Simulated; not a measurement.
# InAs: the effect of functional

Crystal: InAs.

```
CELL_PARAMETERS angstrom
4.36814 0.00000 0.00000
-2.18407 3.78292 0.00000
0.00000 0.00000 7.18207
ATOMIC_POSITIONS crystal
In 0.33333 0.66667 0.00059
In 0.66667 0.33333 0.50059
As 0.33333 0.66667 0.37491
As 0.66667 0.33333 0.87491
```

Measurements of this composition are mostly on another form, of space group No. 216.

The cell isn't the ideal one: volume scaled by 1.04.

Alike in all runs:

```yaml
Program: an electronic-structure code
Task: single point
Potentials_or_basis: all-electron LAPW, scalar-relativistic
Basis_error_allowed: 0.002 eV/atom
k_mesh: 7 × 7 × 4
Occupations: fermi-dirac, width 0.05 eV
Spin: no spin polarisation
```

Task: One run gave: pressure -4.0 GPa. Which functional did it use?
A. LDA
B. PBEsol
C. r2SCAN

Result: A.

| functional | cutoff | pressure (GPa) |
| --- | --- | --- |
| LDA | 246 eV (chosen from the basis error) | -4.0 |
| PBEsol | 245 eV (chosen from the basis error) | -2.5 |
| r2SCAN | 245 eV (chosen from the basis error) | -2.0 |

Wall-clock times with 4 atoms in the input: LDA single point, 29 s; PBEsol single point, 31 s; r2SCAN single point, 35 s. They ran on 2 threads of Arm Neoverse V1. The times give a sense of scale, and aren't a controlled comparison. The hosts were shared, so the times are rough. The program was a development build.
